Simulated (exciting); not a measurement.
Input of an exciting sodium run:

File input.xml:

```xml
<input>
  <title>TiMo</title>
  <structure speciespath="./" tshift="false">
    <crystal scale="1">
      <basevect>3.011414639872 -4.460552714982 0.000000000000</basevect>
      <basevect>3.011414639872 4.460552714982 0.000000000000</basevect>
      <basevect>0.000000000000 0.000000000000 8.032699473484</basevect>
    </crystal>
    <species speciesfile="Mo.xml" rmt="2.3">
      <atom coord="0.000000000000 0.000000000000 0.000000000000"/>
    </species>
    <species speciesfile="Ti.xml" rmt="2">
      <atom coord="0.500000000000 0.500000000000 0.500000000000"/>
    </species>
  </structure>
  <groundstate do="fromscratch" ngridk="10 10 6" rgkmax="9" gmaxvr="14" lmaxapw="10" lmaxmat="10" lmaxvr="8" xctype="GGA_PBE_SOL" stype="Fermi Dirac" swidth="0.00183747" nempty="18" ValenceRelativity="iora*" epsengy="1e-05" epspot="1e-05" maxscl="60" tforce="true" outputlevel="normal"/>
  <properties>
    <chargedensityplot>
      <plot3d>
        <box grid="15 15 22">
          <origin coord="0 0 0"/>
          <point coord="1 0 0"/>
          <point coord="0 1 0"/>
          <point coord="0 0 1"/>
        </box>
      </plot3d>
    </chargedensityplot>
    <elfplot>
      <plot3d>
        <box grid="15 15 22">
          <origin coord="0 0 0"/>
          <point coord="1 0 0"/>
          <point coord="0 1 0"/>
          <point coord="0 0 1"/>
        </box>
      </plot3d>
    </elfplot>
    <exccplot>
      <plot3d>
        <box grid="15 15 22">
          <origin coord="0 0 0"/>
          <point coord="1 0 0"/>
          <point coord="0 1 0"/>
          <point coord="0 0 1"/>
        </box>
      </plot3d>
    </exccplot>
  </properties>
</input>
```

Potentials or basis: all-electron LAPW+lo, shipped species files, valence relativity iora*.

Launch:

```bash
$ OMP_NUM_THREADS=1 exciting_smp
```

**Question.** Predict the band gap on the k mesh.

**Answer.** None (metal or under the smearing width).

Time and hardware: the PBEsol single point behind this (2 atoms in its input) took 10 min of wall time on one thread of Arm Neoverse N1. The host was shared with other jobs, which can slow a run.
